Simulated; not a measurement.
# K2S under changes of volume

One of the cells (33.959 Å³/atom); the others are scaled copies at fixed shape and fractional positions:

```
K S
1.0
     0.00000    3.70694    3.70694
     3.70694    0.00000    3.70694
     3.70694    3.70694    0.00000
K S
2 1
Direct
  0.25000 0.25000 0.25000
  0.75000 0.75000 0.75000
  0.00000 0.00000 0.00000
```

The cell is a database's computed one.

| Item | Value |
| --- | --- |
| Program | unnamed code |
| Functional | PBEsol |
| Potentials or basis | built-in PAW |
| Cutoff | 420 eV (not typed: the program's choice for these potentials) |
| k mesh | 6 × 6 × 6 |
| Occupations | fermi-dirac, width 0.05 eV |
| Spin | no spin polarisation |

```tsv
volume (Å³/atom)	energy over the lowest point (meV/atom)	pressure (GPa)	gap on the mesh (eV)
31.921	1.77	0.7	2.42
32.601	0.00	0.2	2.37
33.280	0.07	-0.2	2.32
33.959	1.79	-0.6	2.27
34.638	4.99	-0.9	2.23
35.317	9.50	-1.2	2.18
35.997	?	?	?
```

Question: What does the run at 35.997 Å³/atom give?

Answer: Energy over the lowest point 15.20 meV/atom; pressure -1.5 GPa; gap on the mesh 2.14 eV.

Worked out: A Birch-Murnaghan fit of order 3 (a polynomial in V^(-2/3)) to the other rows has its minimum at 32.91 Å³/atom with B0 = V·E''(V) = 20 GPa and B' = 4.4. It gives 15.20 meV/atom at 35.997 Å³/atom, against the run's 15.20, and -dE/dV = -1.5 GPa, against -1.5. A straight line through the other rows of the gap, of slope -2.36 eV per unit of ln V, extrapolates to 2.14 eV, against the run's 2.14.

Energies are extrapolated to zero smearing.

Caveats: the PAW data sets come from PBE, with cores solved anew for the run's functional, which leaves a small shift of forces and pressure.

A mesh can miss the band edges.

Timing: 7 timed runs behind this (PBEsol single point; inputs of 3 atoms) needed 0.77 to 1 s of wall time each (median 0.82 s), on 2 threads of Arm Neoverse V2. Launch command: `dft run input.yaml --threads 2 --pin off --max-ram 5632MiB --backend cpu --events-out ev --progress --plain --runs-dir out`. The hosts were shared, and the program was a development build.
